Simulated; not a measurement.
**NMR crystallography of BeCl2 with a Cl vacancy: given against relaxed positions**

Start: a cell of BeCl2 (space group P3_221) built from an entry of the Crystallography Open Database (COD), with all atoms left at the host's positions.

```
Be Cl
1.0
    11.51593    0.00000    0.00000
    -5.75797    9.97309    0.00000
     0.00000    0.00000    8.40085
Be Cl
9 17
Direct
  0.00000 0.41154 0.83333
  0.58846 0.58846 0.50000
  0.41154 0.00000 0.16667
  0.29483 0.55738 0.64134
  0.44262 0.73745 0.30801
  0.26255 0.70517 0.97467
  0.55738 0.29483 0.35866
  0.70517 0.26255 0.02533
  0.73745 0.44262 0.69199
  0.38173 0.14264 0.26902
  0.85736 0.23909 0.93569
  0.76091 0.61827 0.60235
  0.46271 0.92036 0.35199
  0.07964 0.54235 0.01865
  0.27657 0.57627 0.40366
  0.42373 0.70030 0.07033
  0.29970 0.72343 0.73699
  0.72343 0.29970 0.26301
  0.70030 0.42373 0.92967
  0.57627 0.27657 0.59634
  0.53729 0.45765 0.31468
  0.54235 0.07964 0.98135
  0.92036 0.46271 0.64801
  0.14264 0.38173 0.73098
  0.61827 0.76091 0.39765
  0.23909 0.85736 0.06431
```

Sites (sets of like atoms) are named by element and the number of their first atom in this list.

Level of theory: DFT, PBE, plane waves and PAW, scalar-relativistic, 420 eV cutoff, Γ-centred 2×2×2 k-points, Fermi–Dirac smearing 0.01 eV, cell charge +1.

The largest force at the start is 2.6 eV/Å. Relaxing the ions at fixed cell moves them by 0.726 Å at most (atom 2, Be) and 0.303 Å rms.

| site | atom | moved (Å) | first shell before | first shell after | V_zz before (10²¹ V/m²) | η before |
| --- | --- | --- | --- | --- | --- | --- |
| Be2 | 2 | 0.726 | 3 Cl at 2.03–2.04 Å | 3 Cl at 1.92–1.96 Å | 0.88 | 0.12 |
| Be4 | 4 | 0.690 | 3 Cl at 2.03–2.05 Å | 3 Cl at 1.93–1.94 Å | 0.89 | 0.12 |
| Be7 | 7 | 0.235 | 4 Cl at 2.03–2.05 Å | 4 Cl at 2.02–2.11 Å | 0.11 | 0.47 |
| Cl11 | 11 | 0.116 | 2 Be at 2.03–2.05 Å, angle 111° | 2 Be at 2.00–2.04 Å, angle 108° | -11.93 | 0.98 |
| Cl12 | 12 | 0.574 | 2 Be at 2.03–2.05 Å, angle 111° | 2 Be at 1.94–2.12 Å, angle 116° | -12.21 | 0.93 |
| Cl15 | 15 | 0.326 | 2 Be at 2.03–2.05 Å, angle 113° | 2 Be at 1.94–2.10 Å, angle 122° | -12.82 | 0.88 |
| Cl16 | 16 | 0.139 | 2 Be at 2.03–2.05 Å, angle 113° | 2 Be at 2.02–2.07 Å, angle 113° | -11.70 | 0.98 |
| Cl17 | 17 | 0.318 | 2 Be at 2.03–2.05 Å, angle 113° | 2 Be at 1.93–2.11 Å, angle 109° | 12.58 | 0.77 |
| Cl18 | 18 | 0.269 | 2 Be at 2.03–2.05 Å, angle 113° | 2 Be at 2.02–2.04 Å, angle 108° | 11.50 | 0.97 |
| Cl19 | 19 | 0.233 | 2 Be at 2.03–2.05 Å, angle 113° | 2 Be at 2.01–2.06 Å, angle 113° | 11.52 | 0.99 |
| Cl20 | 20 | 0.073 | 2 Be at 2.03–2.05 Å, angle 113° | 2 Be at 2.02 Å, angle 114° | 10.94 | 0.97 |
| Cl21 | 21 | 0.465 | 2 Be at 2.03–2.04 Å, angle 115° | 2 Be at 1.92–2.11 Å, angle 117° | 13.02 | 0.72 |
| Cl24 | 24 | 0.224 | 2 Be at 2.03–2.05 Å, angle 111° | 2 Be at 1.94–2.09 Å, angle 100° | 15.12 | 0.67 |
| Cl25 | 25 | 0.220 | 2 Be at 2.03–2.05 Å, angle 111° | 2 Be at 1.96–2.10 Å, angle 117° | -12.70 | 0.83 |

Task: What are V_zz and η after the relaxation?

Result: 

```json
{"site": "Be2", "atom": "2", "V_zz after": "0.98", "η after": "0.05", "change of V_zz": "+0.10"}
{"site": "Be4", "atom": "4", "V_zz after": "1.00", "η after": "0.08", "change of V_zz": "+0.11"}
{"site": "Be7", "atom": "7", "V_zz after": "0.21", "η after": "0.11", "change of V_zz": "+0.10"}
{"site": "Cl11", "atom": "11", "V_zz after": "-11.84", "η after": "0.83", "change of V_zz": "+0.09"}
{"site": "Cl12", "atom": "12", "V_zz after": "11.69", "η after": "0.60", "change of V_zz": "–"}
{"site": "Cl15", "atom": "15", "V_zz after": "11.90", "η after": "0.49", "change of V_zz": "–"}
{"site": "Cl16", "atom": "16", "V_zz after": "12.31", "η after": "0.95", "change of V_zz": "–"}
{"site": "Cl17", "atom": "17", "V_zz after": "10.69", "η after": "0.83", "change of V_zz": "-1.89"}
{"site": "Cl18", "atom": "18", "V_zz after": "-11.48", "η after": "0.86", "change of V_zz": "–"}
{"site": "Cl19", "atom": "19", "V_zz after": "11.79", "η after": "0.95", "change of V_zz": "+0.27"}
{"site": "Cl20", "atom": "20", "V_zz after": "-11.39", "η after": "0.97", "change of V_zz": "–"}
{"site": "Cl21", "atom": "21", "V_zz after": "11.13", "η after": "0.60", "change of V_zz": "-1.89"}
{"site": "Cl24", "atom": "24", "V_zz after": "-11.94", "η after": "0.59", "change of V_zz": "–"}
{"site": "Cl25", "atom": "25", "V_zz after": "12.55", "η after": "0.81", "change of V_zz": "–"}
```

The largest change of V_zz along a kept axis is on Cl21, from 13.02 to 11.13. The whole tensor moves most on Cl12, by 13.78 along its most changed direction. In per cent, |V_zz| changes by +11 to +12 on Be, -15 to +2 on Cl (all sites that start above 0.5, bar those whose gradient vanishes or changes sign or whose main axis turns by over 40°). Where |V_zz| stays above 0.1 and the axes keep their order, η moves most on Be7, from 0.47 to 0.11. On Be1 (not in the table) V_xx and V_yy change places (or their axes turn by over 50°), so the two values of η hide a larger change. On Cl24, Cl15, Cl25, Cl12, Cl16, Cl18, Cl20 the largest principal value lies along another axis in the second run, so the two V_zz can't be compared directly. The table leaves out 12 of the 26 sites, with |V_zz| up to 12.41; their tensors move by 2.07 at most along any direction. The statements above cover all sites. The host's own positions weren't relaxed first, so part of the change far from the defect can be the host's relaxation.

The defect repeats with the cell of 26 atoms, so it feels its images: sites between two images don't show the values beside a lone defect, and zeros or small values of η there can come from the images' arrangement. Be and Cl carry a gradient in the pure host already, so the values there aren't the defect's effect alone. A uniform background compensates the cell's charge.
Before: The neighbours have not yet relaxed around the defect (largest force 2.6 eV/Å), so a real crystal will differ.

Of two timed runs behind this (inputs of 26 atoms), the shorter took 53 s of wall time and the longer 3.9 min, on one thread of AMD EPYC 7R13 (Zen 3). Launch command: `dft run input.yaml --threads 1 --pin off --max-ram 3072MiB --backend cpu --events-out ev --progress --plain --runs-dir out`. The machines were shared with other jobs. The program was a development build.
